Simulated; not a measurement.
# ScCuO₂: relaxation

Run with:

```bash
dft run input.yaml --threads 2 --pin off --max-ram 3584MiB --backend cpu --events-out ev --progress --plain --runs-dir out
```

The input file (plane waves):

```yaml
crystal:
  lattice:
    - [3.22034603, 0.0, 0.0]
    - [-1.61017301, 2.78890306, 0.0]
    - [0.0, 0.0, 11.36879584]
  atoms:
    - { symbol: Cu, position: [0.3333, 0.6667, 0.25] }
    - { symbol: Cu, position: [0.6666, 0.3333, 0.75] }
    - { symbol: Sc, position: [0.0, 0.0, 0.0] }
    - { symbol: Sc, position: [0.0, 0.0, 0.5] }
    - { symbol: O, position: [0.3333, 0.6667, 0.08984] }
    - { symbol: O, position: [0.6666, 0.3333, 0.58984] }
    - { symbol: O, position: [0.3333, 0.6667, 0.41016] }
    - { symbol: O, position: [0.6667, 0.3334, 0.91016] }
  symmetry: { tolerance: 0.0003 }
kpoints:
  mp_grid: { grid: [9, 9, 3], shift: [0, 0, 0] }
magnetization:
  spin_polarized: false
scf:
  occupations: { method: fermi_dirac }
  lower_state_search: "off"
hamiltonian:
  pseudopotentials: { kind: paw }
  xc: r2scan
basis:
  ecutwfc: 500
  fft_grid_basis: typed
relax:
  max_steps: 60
  f_tol: 0.03
output:
  forces: true
  stress: true
  eigenvalues: true
  bader: true
  populations: true
  elf: true
  write_potential: true
  volumetric_format: npy
  dos:
    e_range: [-12, 8]
    de: 0.05
    projected: { site_lists: { Cu: [Cu], O: [O], Sc: [Sc] } }
  write_density: true
checkpoint:
  read: saved_state
```

Origin of the cell: a database entry, scaled a little.

The smearing width isn't typed, so it takes its default of 0.1 eV.

The saved state is a converged single point of the same cell.

Output (shortened):

```
Warning: the atoms were moved onto the symmetric positions of the space group found under crystal.symmetry.tolerance 3.0e-4 (fractional; no operation is sought that the atoms, as they stand i […]
Warning: output.stress: scf.convergence.dr2_threshold = 1e-7 eV (the SCF's general default) is looser than the 8e-10 eV advised for a printed stress (1e-10 eV for each atom of the cell: 8). W […]
Pseudopotentials: kind: paw
Pseudopotential: Cu, paw, valence charge 19, recommended cutoff 500 eV (meta_gga), Cu.paw
Pseudopotential: Sc, paw, valence charge 11, recommended cutoff 500 eV (meta_gga), Sc.paw
Pseudopotential: O, paw, valence charge 6, recommended cutoff 500 eV (meta_gga), O.paw
Functional definition: r2SCAN
  exchange = r2scan_x(k0 = k0, k1 = k1, a1 = a1)
  correlation = r2scan_c
Crystal: 8 atoms, lattice volume = 102.106 Å³
Basis set: ecut = 500 eV, 2555 PW (Γ), exchange–correlation on 96×96×360 points (64 copies of the dense FFT grid, shifted against one another)
[… 14 lines left out …]
Initial density: read from a saved state, or passed on in memory by an earlier SCF of this step, an earlier step, the calling program or the single point that the run made first
Functional: x = r2scan, c = r2scan; τ floored in thin density (d = 2e-4 eV/Å³)
SCF iter   1: F=-19828.361766 eV  HF=-19828.355568 eV  Δρ=9.16e-4  dr2=2.01e-4  dr2_τ=2.56e-3
SCF iter   2: F=-19828.362085 eV  HF=-19828.361830 eV  Δρ=4.64e-4  dr2=3.76e-5  dr2_τ=8.21e-5
SCF iter   3: F=-19828.362087 eV  HF=-19828.362047 eV  Δρ=2.56e-4  dr2=2.62e-5  dr2_τ=1.63e-5
SCF iter   4: F=-19828.362097 eV  HF=-19828.362105 eV  Δρ=1.48e-4  dr2=1.26e-5  dr2_τ=4.08e-7
SCF iter   5: F=-19828.362104 eV  HF=-19828.362105 eV  Δρ=6.71e-5  dr2=2.62e-6  dr2_τ=1.47e-7
SCF iter   6: F=-19828.362105 eV  HF=-19828.362105 eV  Δρ=1.34e-5  dr2=1.31e-7  dr2_τ=6.88e-9
SCF iter   7: F=-19828.362105 eV  HF=-19828.362105 eV  Δρ=5.46e-6  dr2=2.47e-8  dr2_τ=9.22e-10
relax step   1: F+E_penalty+E_count = -19828.362105 eV  Δ(F+E_penalty+E_count) = +0.000e0 eV  max|allowed force component| = 9.676e-2 eV/Å  Δτ_max = 0.0000 Å  (7 SCF iters, accepted)
relax step   2: F+E_penalty+E_count = -19828.362619 eV  Δ(F+E_penalty+E_count) = -5.134e-4 eV  max|allowed force component| = 4.471e-2 eV/Å  Δτ_max = 0.0018 Å  (5 SCF iters, accepted)
relax step   3: F+E_penalty+E_count = -19828.362758 eV  Δ(F+E_penalty+E_count) = -1.398e-4 eV  max|allowed force component| = 8.272e-5 eV/Å  Δτ_max = 0.0016 Å  (5 SCF iters, accepted)
SCF 4 converged in 2 iterations: F = -19828.362758 eV  dr2 = 1.37e-8
SCF converged after 2 iterations
Free energy (F): -19828.362758 eV
Harris-Foulkes:  -19828.362758 eV  (|F-HF|=1.29e-8)
Internal energy: -19828.362756 eV  (E = F + TS)
E sigma→0 (E₀):  -19828.362757 eV
Entropy (-TS):   -0.000002 eV (-0.000 meV/atom)
Fermi energy:    10.721975 eV
--- Per-component energies (eV) ---
  E_band       = -1350.601846
  E_kinetic    = 1832.119941
  E_local      = -13233.651929  (includes V_loc(G=0)·N_el)
  E_nonlocal   = 1145.891466
  E_hartree    = 5591.095848
  E_xc         = -663.620707
  E_vxc        = -957.580293  (∫ρ·V_xc dr)
  E_paw        = -5929.900122  (= ΣΔE_a)
  E_vpaw       = -1383.047715  (= ΣTr[D̂ρ^β])
  E_aug_tail   = 0.004238  (compensation charges beyond the density's cutoff)
  E_vtau       = 63.478385  (kinetic-family band-sum trace: ∫τ·v_τ [+ j·A + Jᵃ·Aᵃ] dr)
  E_ewald      = -8569.094528
  E_core_change = -1.206963  (= ΣΔE_core)
  E_smearing   = -0.000002  (= −TS)
  Σ components = -19828.362758   (vs F -19828.362758, Δ=0.00e0)
--- Forces (eV/Å), atoms counted from 1 ---
  atom   1  Cu    -0.000000     0.000000     0.000000
  atom   2  Cu     0.000000    -0.000000    -0.000000
  atom   3  Sc     0.000000    -0.000000    -0.000000
  atom   4  Sc     0.000000     0.000000    -0.000000
  atom   5  O      0.000000     0.000000    -0.000106
  atom   6  O      0.000000    -0.000000    -0.000106
  atom   7  O      0.000000     0.000000     0.000106
  atom   8  O     -0.000000    -0.000000     0.000106
  max |Σ_I F_I| component: 8.10e-18 eV/Å
--- Stress (GPa, compression-positive) ---
       -0.540431       0.000000       0.000000
       -0.000000      -0.540431       0.000000
        0.000000       0.000000      -0.872676
  P = ⅓ Tr σ = -0.6512 GPa (-6.512 kbar)
--- Relaxed structure (3 steps of the walk, 3 accepted, 0 SCFs on fresh bases) ---
  F+E_penalty+E_count = -19828.362758 eV   max|allowed force component| = 8.272e-5 eV/Å
  atoms:
    - { symbol: Cu, position: [0.333333, 0.666667, 0.25] }
    - { symbol: Cu, position: [0.666667, 0.333333, 0.750000] }
    - { symbol: Sc, position: [2.602e-17, 5.204e-18, 0.0] }
    - { symbol: Sc, position: [2.602e-17, 5.204e-18, 0.5] }
    - { symbol: O, position: [0.333333, 0.666667, 0.089543] }
    - { symbol: O, position: [0.666667, 0.333333, 0.589543] }
    - { symbol: O, position: [0.333333, 0.666667, 0.410457] }
    - { symbol: O, position: [0.666667, 0.333333, 0.910457] }
--- Löwdin populations: 8 sites ---
  site symbol       q [e]
     0     Cu     18.3860
     1     Cu     18.3860
     2     Sc      9.7877
     3     Sc      9.7877
     4      O      6.8437
     5      O      6.8437
     6      O      6.8437
     7      O      6.8437
  spilling = 0.003305 (of n_electrons = 84.000000)
--- Bader charges: 8 sites ---
  site symbol  charge [e]  shift [e]
     0     Cu      0.5827     0.0055
     1     Cu      0.5827     0.0055
     2     Sc      2.0958     0.0008
     3     Sc      2.0958     0.0008
     4      O     -1.3393     0.0031
     5      O     -1.3393     0.0031
     6      O     -1.3393     0.0031
     7      O     -1.3393     0.0031
  estimated error of the sums over rays = 3.4e-4 e
```

Before:

Space group P6_3/mmc (No. 194); the run's cell has a = 3.220 Å, b = 3.220 Å, c = 11.369 Å, α = 90.00°, β = 90.00°, γ = 120.00°. Shortest distances: Cu–O 1.82 Å, O–Sc 2.12 Å, O–O 2.76 Å, Cu–Cu 3.22 Å, Sc–Sc 3.22 Å, Cu–Sc 3.40 Å.

The relaxed structure.

Space group P6_3/mmc (No. 194); the run's cell has a = 3.220 Å, b = 3.220 Å, c = 11.369 Å, α = 90.00°, β = 90.00°, γ = 120.00°. Shortest distances: Cu–O 1.82 Å, O–Sc 2.12 Å, O–O 2.76 Å, Cu–Cu 3.22 Å, Sc–Sc 3.22 Å, Cu–Sc 3.40 Å.

| Property | Result |
| --- | --- |
| Free energy lowered by | 0.1 meV/atom |
| Final pressure | -0.65 GPa |
| Relaxation steps listed | 3 |

Caveats: the SCF threshold is looser than advised for a stress; the relaxation held the start's symmetry, so the end may be a saddle point.

It ran for 67 s on 2 threads of Arm Neoverse V1 (shared host), peak memory 0.74 GiB, from a saved density.
